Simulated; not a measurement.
## SnS2: strain and displacement

```
Sn S
1.0
     3.59830    0.00000    0.00000
    -1.79915    3.11622    0.00000
     0.00000    0.00000    5.49400
Sn S
1 2
Direct
  0.00000 0.00000 0.00000
  0.66667 0.33333 0.26390
  0.33333 0.66667 0.73610
```

Atoms are numbered in the order listed.

The geometry is COD entry 7038081, unchecked; take it as a test cell.

Spin–orbit coupling is left out, though it moves levels of the heavy atoms by tenths of an eV or more.

Theory: DFT, PBEsol, all-electron LAPW, scalar-relativistic.

Sampling and basis: a Γ-centred 10×10×6 k mesh, Fermi–Dirac smearing of 0.01 eV, basis error target 1 meV/atom, no spin polarisation.

The unchanged cell is at 5.56 GPa.

x, y and z are the Cartesian axes of the cell as listed; fractional coordinates follow a strain, and an engineering shear is twice the off-diagonal strain component.

Task: With this change (equal xy, yz and zx engineering shear strains of -2 %), what becomes of the energy and stress and forces and gap?

Result: Energy change +5 meV/atom; stress change (xx, yy, zz, yz, xz, xy) 0.46, -0.07, 0.17, 1.16, 1.44, 1.38 GPa, compression positive; change of the force on S2 (0.180, 0.147, 0.023) eV/Å; gap on the k mesh 1.00 → 0.97 eV.

Task: With this change (equal xy, yz and zx engineering shear strains of +1 %), what becomes of the energy and stress and forces and gap?

Result: Energy change +1 meV/atom; stress change (xx, yy, zz, yz, xz, xy) -0.08, 0.18, 0.04, -0.57, -0.69, -0.67 GPa, compression positive; change of the force on S2 (-0.085, -0.069, 0.006) eV/Å; gap on the k mesh 1.00 → 0.97 eV.

With equal xy, yz and zx engineering shear strains of +3 %: energy change +11 meV/atom; stress change (xx, yy, zz, yz, xz, xy) 0.01, 0.84, 0.38, -1.68, -2.06, -1.97 GPa, compression positive; change of the force on S2 (-0.249, -0.201, 0.051) eV/Å; gap on the k mesh 1.00 → 0.93 eV.

Task: With this change (equal xy, yz and zx engineering shear strains of -3 %), what becomes of the energy and stress and forces and gap?

Result: Energy change +12 meV/atom; stress change (xx, yy, zz, yz, xz, xy) 0.85, 0.04, 0.39, 1.77, 2.20, 2.11 GPa, compression positive; change of the force on S2 (0.278, 0.226, 0.053) eV/Å; gap on the k mesh 1.00 → 0.96 eV.

Task: With this change (equal xy, yz and zx engineering shear strains of -1 %), what becomes of the energy and stress and forces and gap?

Result: Energy change +1 meV/atom; stress change (xx, yy, zz, yz, xz, xy) 0.18, -0.08, 0.04, 0.58, 0.71, 0.68 GPa, compression positive; change of the force on S2 (0.088, 0.072, 0.006) eV/Å; gap on the k mesh 1.00 → 0.98 eV.

Task: With this change (equal xy, yz and zx engineering shear strains of +2 %), what becomes of the energy and stress and forces and gap?

Result: Energy change +5 meV/atom; stress change (xx, yy, zz, yz, xz, xy) -0.08, 0.46, 0.17, -1.12, -1.38, -1.32 GPa, compression positive; change of the force on S2 (-0.168, -0.136, 0.023) eV/Å; gap on the k mesh 1.00 → 0.95 eV.

Time and hardware: 7 timed runs behind this (inputs of 3 atoms) took 50 s to 1.9 min of wall time each (median 1.9 min), on one thread of Arm Neoverse V2. Launch command: `dft run input.yaml --threads 1 --pin off --max-ram 6144MiB --backend cpu --events-out ev --progress --plain --runs-dir out`. The hosts were shared, so the times are rough. The program was a development build.
